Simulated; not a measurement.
SnP: course of a relaxation

Level of theory: DFT PBE, scalar-relativistic, plane waves, PAW. Run with 420 eV cutoff, 16×16×16 k-mesh, Gaussian smearing of 0.10 eV, no spin polarisation.

What was changed: relaxed at 30 GPa.

A cell with an odd number of electrons and no spin polarisation is a metal by construction and may be lower with spin.

Other phases may be more stable at this pressure.

Input:

```yaml
crystal:
  lattice:
    - [-1.8338649739, 1.8338649739, 2.5934839286]
    - [1.8338649739, -1.8338649739, 2.5934839286]
    - [1.8338649739, 1.8338649739, -2.5934839286]
  atoms:
    - { symbol: Sn, position: [-0.036, -0.036, 0.0] }
    - { symbol: P, position: [0.464, 0.464, 0.0] }
basis:
  ecutwfc: 420
kpoints:
  mp_grid: { grid: [16, 16, 16] }
hamiltonian:
  xc: pbe
scf:
  occupations: { method: gaussian, width: 0.1 }
output:
  forces: true
  stress: true
  eigenvalues: true
relax:
  adjacent_minimum: "off"
  f_tol: 0.008
  max_steps: 50
  cell: { stress_tol: 0.08, p_target: 30.0 }
```

F is the free energy. Steps run on the plane waves of an earlier cell, but the last one, and at times one on the way, on a freshly chosen basis, so a repeated geometry can differ a little in energy. The relaxation lowers the enthalpy F + PV at the target pressure, so F itself can rise.

Steps:

```tsv
step	F − F(1) (eV)	largest force component (eV/Å)	V (Å³/atom)	P (GPa)
1	0.0000	0.000	17.444	28.08
2	0.1321	0.000	17.091	32.15
3	0.0608	0.000	17.276	29.97
4	0.0609	0.000	17.276	29.97
```

Relaxed structure:

```
CELL_PARAMETERS angstrom
-1.82795 1.82795 2.58511
1.82795 -1.82795 2.58511
1.82795 1.82795 -2.58511
ATOMIC_POSITIONS crystal
Sn 0.96400 0.96400 0.00000
P 0.46400 0.46400 0.00000
```

Symmetry: Fm-3m, No. 225, cubic system. Conventional cell: a = 5.170 Å, b = 5.170 Å, c = 5.170 Å, α = 90.00°, β = 90.00°, γ = 90.00°. Sn (site symmetry m-3m) is surrounded by 6 P at 2.59 Å. Around P (site symmetry m-3m) lie 6 Sn at 2.59 Å.

The run converged. The run took of the order of 15 core-seconds.